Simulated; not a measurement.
Structure: KTaF6 (P4_2/mcm) from a database structure, at its r2SCAN minimum. Space group P4_2/mcm (No. 132), tetragonal; conventional cell a = 5.264 Å, c = 9.673 Å, 16.76 Å³ an atom. K is surrounded by 8 F at 2.60–3.02 Å; Ta is surrounded by 6 F at 1.90–1.91 Å; F is surrounded by 1 Ta at 1.91 Å and 2 K at 3.02 Å; F is surrounded by 1 Ta at 1.90 Å and 1 K at 2.60 Å.

3 runs of the program on this cell differ in the functional (and in the settings that go with it). Levels are in eV from each run's valence top; v1 is the last filled band, c1 the first empty one.

Run A, mean stress 0.0 GPa (compression positive):
```tsv
point	v5	v3	v1	c1	c2	c3
Γ	-0.19	-0.13	0.00	7.12	7.17	7.20
X	-0.23	-0.12	-0.04	7.10	7.13	7.14
M	-0.27	-0.20	-0.07	7.10	7.10	7.18
```

Run B, mean stress +0.3 GPa (compression positive):
```tsv
point	v5	v3	v1	c1	c2	c3
Γ	-0.19	-0.14	0.00	9.46	9.50	9.55
X	-0.24	-0.13	-0.05	9.44	9.46	9.48
M	-0.28	-0.20	-0.07	9.43	9.43	9.51
```

Run C, mean stress +0.3 GPa (compression positive):
```tsv
point	v5	v3	v1	c1	c2	c3
Γ	-0.19	-0.14	0.00	8.65	8.70	8.74
X	-0.24	-0.13	-0.05	8.64	8.66	8.68
M	-0.28	-0.21	-0.07	8.63	8.63	8.71
```

Q: Match the runs to r2SCAN, HSE06, PBE0.

A: A is r2SCAN, B is PBE0, C is HSE06. In order of the gap: r2SCAN 7.10, HSE06 8.63, PBE0 9.43 eV.

The values are computed, spin-unpolarised, and not measurements.

Spin-orbit coupling is left out, which matters wherever the heavy atoms make up the band edges.

The program warns that its thresholds are loose for a hybrid's stress.

The meshes of the hybrids are coarse, so their gaps aren't converged to the digits shown.

Wall time of the runs with 16 atoms in the input: r2SCAN single point, 21 s; PBE band structure, 38 s; HSE06 single point, 78 s; r2SCAN relaxation, 90 s; PBE relaxation, 1.9 min; PBE0 single point, 2.3 min. They ran on one NVIDIA H100 GPU, with 2 threads of AMD EPYC 7R13 (Zen 3). The times give a sense of scale, and aren't a controlled comparison. The hosts were shared, and the program was a development build.
